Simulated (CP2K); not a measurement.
# SiC (Moissanite 6H) (P6_3mc) in CP2K: notebook, part 2 of 3

CP2K 2026.2. The steps go on from the part before.

## Step 3: Band structure, optB88-vdW

sic_bands.inp reads:

```
&GLOBAL
  PROJECT sic_bands
  RUN_TYPE ENERGY_FORCE
  PRINT_LEVEL LOW
&END GLOBAL
&FORCE_EVAL
  METHOD QS
  STRESS_TENSOR ANALYTICAL
  &DFT
    BASIS_SET_FILE_NAME BASIS_MOLOPT_UZH
    POTENTIAL_FILE_NAME POTENTIAL_UZH
    &MGRID
      CUTOFF 675
      REL_CUTOFF 60
      NGRIDS 5
    &END MGRID
    &QS
      METHOD GPW
      EPS_DEFAULT 1.0E-10
    &END QS
    &KPOINTS
      SCHEME MONKHORST-PACK 8 8 2
      GAMMA_CENTERED T
      SYMMETRY T
      SYMMETRY_BACKEND SPGLIB
    &END KPOINTS
    &SCF
      SCF_GUESS ATOMIC
      EPS_SCF 1.0E-6
      MAX_SCF 100
      ADDED_MOS 30
      CHOLESKY OFF
      EPS_EIGVAL 1.0E-7
      &DIAGONALIZATION ON
        ALGORITHM STANDARD
      &END DIAGONALIZATION
      &MIXING ON
        METHOD BROYDEN_MIXING
        ALPHA 0.4
        BETA 1.5
        NBUFFER 8
      &END MIXING
      &SMEAR ON
        METHOD FERMI_DIRAC
        ELECTRONIC_TEMPERATURE [K] 580.226
      &END SMEAR
    &END SCF
    &XC
      &XC_FUNCTIONAL
        &GGA_X_OPTB88_VDW
        &END GGA_X_OPTB88_VDW
        &LDA_C_PW
        &END LDA_C_PW
      &END XC_FUNCTIONAL
      &VDW_POTENTIAL
        POTENTIAL_TYPE NON_LOCAL
        &NON_LOCAL
          TYPE DRSLL
          KERNEL_FILE_NAME vdW_kernel_table.dat
          CUTOFF 300
        &END NON_LOCAL
      &END VDW_POTENTIAL
    &END XC
    &PRINT
      &KPOINTS ON
      &END KPOINTS
      &MULLIKEN ON
      &END MULLIKEN
      &MO ON
        ENERGIES T
        OCCUPATION_NUMBERS T
        &EACH
          QS_SCF 0
        &END EACH
        ADD_LAST NUMERIC
      &END MO
      &LOWDIN ON
      &END LOWDIN
      &HIRSHFELD ON
        SHAPE_FUNCTION DENSITY
      &END HIRSHFELD
      &BAND_STRUCTURE
        FILE_NAME bands.bs
        ADDED_MOS 2
        &KPOINT_SET
          UNITS B_VECTOR
          NPOINTS 8
          SPECIAL_POINT GAMMA 0.00000000 0.00000000 0.00000000
          SPECIAL_POINT M 0.50000000 0.00000000 0.00000000
          SPECIAL_POINT K 0.33333333 0.33333333 0.00000000
          SPECIAL_POINT GAMMA 0.00000000 0.00000000 0.00000000
          SPECIAL_POINT A 0.00000000 0.00000000 0.50000000
          SPECIAL_POINT L 0.50000000 0.00000000 0.50000000
          SPECIAL_POINT H 0.33333333 0.33333333 0.50000000
          SPECIAL_POINT A 0.00000000 0.00000000 0.50000000
        &END KPOINT_SET
        &KPOINT_SET
          UNITS B_VECTOR
          NPOINTS 8
          SPECIAL_POINT L 0.50000000 0.00000000 0.50000000
          SPECIAL_POINT M 0.50000000 0.00000000 0.00000000
        &END KPOINT_SET
        &KPOINT_SET
          UNITS B_VECTOR
          NPOINTS 8
          SPECIAL_POINT K 0.33333333 0.33333333 0.00000000
          SPECIAL_POINT H 0.33333333 0.33333333 0.50000000
        &END KPOINT_SET
      &END BAND_STRUCTURE
    &END PRINT
  &END DFT
  &SUBSYS
    &CELL
      A 3.0950000000 0.0000000000 0.0000000000
      B -1.5475000000 2.6803486247 0.0000000000
      C 0.0000000000 0.0000000000 15.1700000000
      PERIODIC XYZ
    &END CELL
    &COORD
      Si  1.5475000002 0.8934495415 6.9524110000
      Si  -0.0000000002 1.7868990832 14.5374110000
      Si  1.5475000002 0.8934495415 12.0100890000
      Si  -0.0000000002 1.7868990832 4.4250890000
      Si  0.0000000000 0.0000000000 9.4812500000
      Si  0.0000000000 0.0000000000 1.8962500000
      C   1.5475000002 0.8934495415 5.0561610000
      C   -0.0000000002 1.7868990832 12.6411610000
      C   1.5475000002 0.8934495415 10.1138390000
      C   -0.0000000002 1.7868990832 2.5288390000
      C   0.0000000000 0.0000000000 7.5850000000
      C   0.0000000000 0.0000000000 0.0000000000
    &END COORD
    &KIND Si
      BASIS_SET DZVP-MOLOPT-PBE-GTH-q4
      POTENTIAL GTH-PBE-q4
    &END KIND
    &KIND C
      BASIS_SET DZVP-MOLOPT-PBE-GTH-q4
      POTENTIAL GTH-PBE-q4
    &END KIND
    &PRINT
      &ATOMIC_COORDINATES ON
      &END ATOMIC_COORDINATES
      &CELL ON
      &END CELL
    &END PRINT
  &END SUBSYS
  &PRINT
    &FORCES ON
    &END FORCES
    &STRESS_TENSOR ON
    &END STRESS_TENSOR
  &END PRINT
&END FORCE_EVAL
```

Potentials or basis: POTENTIAL_UZH Si GTH-PBE-q4, C GTH-PBE-q4; DZVP-MOLOPT-PBE-GTH basis.

Launch:

```console
OMP_NUM_THREADS=1 cp2k.psmp -i sic_bands.inp -o sic_bands.out
```

sic_bands.out:

```text

 CP2K| version string:                                       CP2K version 2026.2
 CP2K| Input file name                                             sic_bands.inp

 GLOBAL| Force Environment number                                              1
 GLOBAL| Basis set file name                                    BASIS_MOLOPT_UZH
 GLOBAL| Potential file name                                       POTENTIAL_UZH
 GLOBAL| MM Potential file name                                     MM_POTENTIAL
 GLOBAL| Coordinate file name                                      __STD_INPUT__
 GLOBAL| Method name                                                        CP2K
 GLOBAL| Project name                                                  sic_bands
 GLOBAL| Run type                                                   ENERGY_FORCE
 GLOBAL| FFT library                                                       FFTW3
[... 6 lines left out ...]
 GLOBAL| Total number of message passing processes                             1
 GLOBAL| Number of threads for this process                                    1
 GLOBAL| CPU model name                                                  UNKNOWN

 CELL| Volume [angstrom^3]:                                           125.845450
 CELL| Vector a [angstrom]:       3.095     0.000     0.000   |a| =     3.095000
 CELL| Vector b [angstrom]:      -1.548     2.680     0.000   |b| =     3.095000
 CELL| Vector c [angstrom]:       0.000     0.000    15.170   |c| =    15.170000
 CELL| Angle (b,c), alpha [degree]:                                    90.000000
 CELL| Angle (a,c), beta  [degree]:                                    90.000000
 CELL| Angle (a,b), gamma [degree]:                                   120.000000
 CELL| Numerically orthorhombic:                                              NO
 CELL| Periodicity                                                           XYZ

 CELL_REF| Volume [angstrom^3]:                                       125.845450
 CELL_REF| Vector a [angstrom     3.095     0.000     0.000   |a| =     3.095000
 CELL_REF| Vector b [angstrom    -1.548     2.680     0.000   |b| =     3.095000
 CELL_REF| Vector c [angstrom     0.000     0.000    15.170   |c| =    15.170000
 CELL_REF| Angle (b,c), alpha [degree]:                                90.000000
 CELL_REF| Angle (a,c), beta  [degree]:                                90.000000
 CELL_REF| Angle (a,b), gamma [degree]:                               120.000000
 CELL_REF| Numerically orthorhombic:                                          NO
 CELL_REF| Periodicity                                                       XYZ
[... 10 lines left out ...]

  Total number of            - Atomic kinds:                                   2
                             - Atoms:                                         12
                             - Shell sets:                                    12
                             - Shells:                                        60
                             - Primitive Cartesian functions:                 54
                             - Cartesian basis functions:                    168
                             - Spherical basis functions:                    156

  Maximum angular momentum of- Orbital basis functions:                        2
                             - Local part of the GTH pseudopotential:          2
                             - Non-local part of the GTH pseudopotential:      2

 MODULE QUICKSTEP: ATOMIC COORDINATES IN ANGSTROM

   Atom Kind Element         X             Y             Z       Z(eff)     Mass
      1    1 Si   14      1.547500      0.893450      6.952411   4.0000  28.0855
      2    1 Si   14     -0.000000      1.786899     14.537411   4.0000  28.0855
      3    1 Si   14      1.547500      0.893450     12.010089   4.0000  28.0855
      4    1 Si   14     -0.000000      1.786899      4.425089   4.0000  28.0855
[... 991 lines left out ...]
      12     C        2          4.680148                             -0.680148
 # Total charge                             48.000000                  0.000000

 !-----------------------------------------------------------------------------!

 !-----------------------------------------------------------------------------!
                           Hirshfeld Charges

  #Atom  Element  Kind  Ref Charge     Population                    Net charge
      1       Si     1       4.000          3.692                         0.308
      2       Si     1       4.000          3.692                         0.308
      3       Si     1       4.000          3.691                         0.309
      4       Si     1       4.000          3.691                         0.309
      5       Si     1       4.000          3.688                         0.312
      6       Si     1       4.000          3.688                         0.312
      7       C      2       4.000          4.309                        -0.309
      8       C      2       4.000          4.309                        -0.309
      9       C      2       4.000          4.308                        -0.308
     10       C      2       4.000          4.308                        -0.308
     11       C      2       4.000          4.312                        -0.312
     12       C      2       4.000          4.312                        -0.312

  Total Charge                                                           -0.000
 !-----------------------------------------------------------------------------!

 LOWDIN POPULATION ANALYSIS

 #  Atom  Element  Kind  Atomic population                           Net charge
       1     Si       1          3.652525                              0.347475
       2     Si       1          3.652525                              0.347475
       3     Si       1          3.659112                              0.340888
       4     Si       1          3.659112                              0.340888
       5     Si       1          3.651835                              0.348165
       6     Si       1          3.651835                              0.348165
       7     C        2          4.341504                             -0.341504
       8     C        2          4.341504                             -0.341504
       9     C        2          4.346606                             -0.346606
      10     C        2          4.346606                             -0.346606
      11     C        2          4.348418                             -0.348418
      12     C        2          4.348417                             -0.348417
 # Total charge                             48.000000                  0.000000

 KPOINTS| Band Structure Calculation
 KPOINTS| Number of k-point sets                                               3
 KPOINTS| Number of added MOs/bands                                            2
 KPOINTS| Number of k-points in set    1                                      57
 KPOINTS| In units of b-vector [2pi/Bohr]
 KPOINTS| Special point     1       GAMMA     0.000000     0.000000     0.000000
 KPOINTS| Special point     2           M     0.500000     0.000000     0.000000
 KPOINTS| Special point     3           K     0.333333     0.333333     0.000000
 KPOINTS| Special point     4       GAMMA     0.000000     0.000000     0.000000
 KPOINTS| Special point     5           A     0.000000     0.000000     0.500000
 KPOINTS| Special point     6           L     0.500000     0.000000     0.500000
 KPOINTS| Special point     7           H     0.333333     0.333333     0.500000
 KPOINTS| Special point     8           A     0.000000     0.000000     0.500000
 KPOINTS| Number of k-points in set    2                                       9
 KPOINTS| In units of b-vector [2pi/Bohr]
 KPOINTS| Special point     1           L     0.500000     0.000000     0.500000
 KPOINTS| Special point     2           M     0.500000     0.000000     0.000000
 KPOINTS| Number of k-points in set    3                                       9
 KPOINTS| In units of b-vector [2pi/Bohr]
 KPOINTS| Special point     1           K     0.333333     0.333333     0.000000
 KPOINTS| Special point     2           H     0.333333     0.333333     0.500000

 ENERGY| Total FORCE_EVAL ( QS ) energy [hartree]            -58.171139455503464

 FORCES| Atomic forces [hartree/bohr]
 FORCES|   Atom     x               y               z               |f|
 FORCES|      1 -2.03370784E-08 -1.87698648E-09  5.58844674E-04   5.58844674E-04
 FORCES|      2  2.04465828E-08  2.47170154E-09  5.58854450E-04   5.58854450E-04
 FORCES|      3 -1.71230202E-09 -2.66347819E-09  3.91081820E-04   3.91081820E-04
 FORCES|      4  1.73855078E-09  2.58424382E-09  3.91090027E-04   3.91090027E-04
 FORCES|      5 -3.07157450E-09 -8.20709847E-09  9.24539739E-04   9.24539739E-04
 FORCES|      6  3.02282402E-09  7.86444749E-09  9.24534102E-04   9.24534102E-04
 FORCES|      7  1.48511379E-10 -5.56424316E-09 -2.54366528E-04   2.54366528E-04
 FORCES|      8 -9.00722510E-11  5.50462918E-09 -2.54365286E-04   2.54365286E-04
 FORCES|      9  1.30319872E-09 -9.48412930E-09  1.11971542E-03   1.11971542E-03
 FORCES|     10 -1.32276258E-09  9.71055375E-09  1.11972162E-03   1.11972162E-03
 FORCES|     11 -8.39472519E-07  5.13606157E-07 -2.95567874E-03   2.95567891E-03
 FORCES|     12  8.39363192E-07 -5.13988966E-07 -2.95566561E-03   2.95566578E-03
 FORCES| Sum     1.65508828E-11 -4.31690179E-11 -4.31694324E-04
 FORCES| Total atomic force                                       4.31694324E-04

 STRESS| Analytical stress tensor [bar]
 STRESS|                        x                   y                   z
 STRESS|      x       -5.73935540630E+03  -9.84602372948E-02  -4.94254700955E-05
 STRESS|      y       -9.84602372948E-02  -5.73991196996E+03   6.79289345533E-04
 STRESS|      z       -4.94254700955E-05   6.79289345533E-04   4.04456305937E+03
 STRESS| 1/3 Trace                                            -2.47823477229E+03
 STRESS| Determinant                                           1.33241637605E+11

 STRESS| Eigenvectors and eigenvalues of the analytical stress tensor [bar]
 STRESS|                        1                   2                   3
 STRESS| Eigenvalues  -5.73992887484E+03  -5.73933850141E+03   4.04456305937E+03
 STRESS|      x           0.169216486391      0.985578906396     -0.000000005052
 STRESS|      y           0.985578906396     -0.169216486391      0.000000069425
 STRESS|      z          -0.000000067569      0.000000016727      1.000000000000
```

It took 2.8 min on 1 thread of Arm Neoverse V2, shared host; peak memory 1.1 GiB.

What came out:

| Quantity | Value |
| --- | --- |
| Free energy | -1582.9172 eV |
| Pressure | -0.2 GPa |
| Largest force | 0.152 eV/Å |
| Band gap on the k mesh | 2.42 eV, indirect (least direct gap 3.50 eV) |
| Band gap along the path | 2.42 eV, indirect (least direct gap 3.50 eV) |
| Mulliken charges | Si +0.68, +0.65, +0.67; C -0.66, -0.67, -0.68 e |
| Hirshfeld charges | Si +0.31; C -0.31 e |

Forces in eV/Å, atoms in the order of the input:
```
Si   0.000  0.000  0.029
Si   0.000  0.000  0.029
Si   0.000  0.000  0.020
Si   0.000  0.000  0.020
Si   0.000  0.000  0.048
Si   0.000  0.000  0.048
C    0.000  0.000 -0.013
C    0.000  0.000 -0.013
C    0.000  0.000  0.058
C    0.000  0.000  0.058
C    0.000  0.000 -0.152
C    0.000  0.000 -0.152
```

Stress tensor (GPa, compression positive):
```
-0.57  0.00  0.00
 0.00 -0.57  0.00
 0.00  0.00  0.40
```

Levels at the corners of the path, in eV from the valence-band top:
| point | band 21 | band 22 | band 23 | band 24 | band 25 | band 26 | band 27 | band 28 |
| --- | --- | --- | --- | --- | --- | --- | --- | --- |
| Γ | -0.29 | -0.04 | 0.00 | 0.00 | 5.33 | 5.54 | 5.90 | 6.52 |
| M | -1.78 | -1.75 | -1.62 | -1.08 | 2.42 | 2.61 | 3.58 | 4.29 |
| K | -3.08 | -2.18 | -2.03 | -2.03 | 3.85 | 3.85 | 4.13 | 5.41 |
| Γ | -0.29 | -0.04 | 0.00 | 0.00 | 5.33 | 5.54 | 5.90 | 6.52 |
| A | -0.09 | -0.09 | -0.09 | -0.09 | 5.41 | 5.41 | 6.18 | 6.18 |
| L | -1.68 | -1.68 | -1.28 | -1.28 | 2.47 | 2.47 | 3.81 | 3.81 |
| H | -2.58 | -2.58 | -2.21 | -2.21 | 4.04 | 4.04 | 4.69 | 4.69 |
| A | -0.09 | -0.09 | -0.09 | -0.09 | 5.41 | 5.41 | 6.18 | 6.18 |
| L | -1.68 | -1.68 | -1.28 | -1.28 | 2.47 | 2.47 | 3.81 | 3.81 |
| M | -1.78 | -1.75 | -1.62 | -1.08 | 2.42 | 2.61 | 3.58 | 4.29 |
| K | -3.08 | -2.18 | -2.03 | -2.03 | 3.85 | 3.85 | 4.13 | 5.41 |
| H | -2.58 | -2.58 | -2.21 | -2.21 | 4.04 | 4.04 | 4.69 | 4.69 |

Caveat: Mulliken charges move with the basis; the potentials were made for another functional, which shifts forces and pressure; the basis of atomic orbitals isn't converged, which shifts pressures, moduli and gaps.

## Step 4: Band structure, BLYP

Changes to sic_bands.inp since step 3:

```diff
@@ -48,16 +48,4 @@
     &XC
-      &XC_FUNCTIONAL
-        &GGA_X_OPTB88_VDW
-        &END GGA_X_OPTB88_VDW
-        &LDA_C_PW
-        &END LDA_C_PW
+      &XC_FUNCTIONAL BLYP
       &END XC_FUNCTIONAL
-      &VDW_POTENTIAL
-        POTENTIAL_TYPE NON_LOCAL
-        &NON_LOCAL
-          TYPE DRSLL
-          KERNEL_FILE_NAME vdW_kernel_table.dat
-          CUTOFF 300
-        &END NON_LOCAL
-      &END VDW_POTENTIAL
     &END XC
```

Launch:

```console
OMP_NUM_THREADS=1 cp2k.psmp -i sic_bands.inp -o sic_bands.out
```

Wall time 2.4 min (1 thread of Arm Neoverse V2, shared host); peak memory 0.92 GiB.

Results (log left out):

```yaml
Free_energy: -1562.6671 eV
Pressure: 3.0 GPa
Largest_force: 0.148 eV/Å
Band_gap_on_the_k_mesh: 2.55 eV, indirect (least direct gap 3.63 eV)
Band_gap_along_the_path: 2.55 eV, indirect (least direct gap 3.63 eV)
Mulliken_charges: Si +0.71, +0.69, +0.70; C -0.69, -0.70, -0.71 e
Hirshfeld_charges: Si +0.32; C -0.32 e
```

Forces on the atoms (eV/Å):
```
Si   0.000  0.000  0.038
Si   0.000  0.000  0.038
Si   0.000  0.000  0.020
Si   0.000  0.000  0.020
Si   0.000  0.000  0.048
Si   0.000  0.000  0.048
C    0.000  0.000  0.007
C    0.000  0.000  0.007
C    0.000  0.000  0.030
C    0.000  0.000  0.030
C    0.000  0.000 -0.148
C    0.000  0.000 -0.148
```

Stress tensor (GPa, compression positive):
```
2.69 0.00 0.00
0.00 2.69 0.00
0.00 0.00 3.59
```

Levels at the corners of the path, in eV from the valence-band top:
```tsv
point	band 21	band 22	band 23	band 24	band 25	band 26	band 27	band 28
Γ	-0.29	-0.04	0.00	0.00	5.41	5.62	5.98	6.59
M	-1.77	-1.74	-1.60	-1.08	2.55	2.74	3.71	4.40
K	-3.04	-2.16	-2.01	-2.01	3.98	3.98	4.25	5.51
Γ	-0.29	-0.04	0.00	0.00	5.41	5.62	5.98	6.59
A	-0.09	-0.09	-0.09	-0.09	5.48	5.48	6.25	6.25
L	-1.67	-1.67	-1.27	-1.27	2.60	2.60	3.93	3.93
H	-2.55	-2.55	-2.19	-2.19	4.16	4.16	4.81	4.81
A	-0.09	-0.09	-0.09	-0.09	5.48	5.48	6.25	6.25
L	-1.67	-1.67	-1.27	-1.27	2.60	2.60	3.93	3.93
M	-1.77	-1.74	-1.60	-1.08	2.55	2.74	3.71	4.40
K	-3.04	-2.16	-2.01	-2.01	3.98	3.98	4.25	5.51
H	-2.55	-2.55	-2.19	-2.19	4.16	4.16	4.81	4.81
```

Caveat: Mulliken charges move with the basis; the potentials were made for another functional, which shifts forces and pressure; the basis of atomic orbitals isn't converged, which shifts pressures, moduli and gaps. Expect the measured gap to be larger: semilocal functionals such as BLYP lack the derivative discontinuity.

(Part 2 of 3 ends here.)
